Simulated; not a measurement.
Relax this structure to zero stress and force, keeping its symmetry:

```cif
data_structure
_symmetry_space_group_name_H-M 'I4/mcm'
_symmetry_Int_Tables_number 140
_cell_length_a 7.4170
_cell_length_b 7.4170
_cell_length_c 5.5220
_cell_angle_alpha 90.000
_cell_angle_beta 90.000
_cell_angle_gamma 90.000
_cell_volume 303.78
loop_
_atom_site_label
_atom_site_type_symbol
_atom_site_symmetry_multiplicity
_atom_site_Wyckoff_symbol
_atom_site_fract_x
_atom_site_fract_y
_atom_site_fract_z
_atom_site_occupancy
Na1 Na 8 h 0.15800 0.65800 0.00000 1
Au1 Au 4 a 0.00000 0.00000 0.25000 1
```

The calculation used an electronic-structure code, DFT PBE, scalar-relativistic, plane waves, PAW.

Settings: cutoff 420 eV, Γ-centred mesh 8×8×8 on the computed 6-atom cell, Gaussian smearing of 0.10 eV; no spin polarisation.

Question: What does it relax to?

Answer: The volume increases by 0.46 Å³/atom to 25.77 Å³/atom, and the energy falls by 14.5 meV/atom. Final structure:
```
Na Au
1.0
    -3.68135    3.68135    2.85247
     3.68135   -3.68135    2.85247
     3.68135    3.68135   -2.85247
Na Au
4 2
Direct
  0.17260 0.67260 0.84519
  0.67260 0.82740 0.50000
  0.82740 0.32740 0.15481
  0.32740 0.17260 0.50000
  0.75000 0.75000 0.00000
  0.25000 0.25000 0.00000
```

Course of the relaxation (steps run on the plane waves of an earlier cell, and the basis is chosen afresh near the end, so energy and pressure can step there; trial steps that raised the energy were taken back; energies are free energies):

| step | E − E_final (meV/atom) | largest force component (eV/Å) | P (GPa) | V (Å³/atom) |
| --- | --- | --- | --- | --- |
| 1 | 14.5 | 0.168 | 0.31 | 25.31 |
| 2 | 4.4 | 0.089 | 0.05 | 25.56 |
| 3 | 0.2 | 0.012 | 0.14 | 25.59 |
| 4 | 0.1 | 0.000 | -0.08 | 25.85 |
| 5 | 0.0 | 0.000 | 0.00 | 25.77 |
| 6 | 0.0 | 0.000 | 0.00 | 25.77 |

Spin–orbit coupling is left out, which can shift energies with elements as heavy as these.

Time and hardware: a run of the PBE cell relaxation behind this (6 atoms in its input) needed 35 s of wall time on one thread of AMD EPYC 9R45 (Zen 5), with a peak memory of 0.66 GiB. The command was `dft run input.yaml --threads 1 --pin off --max-ram 2560MiB --backend cpu --events-out ev --progress --plain --runs-dir out`. The host was shared, so the time is rough. The program was a development build.
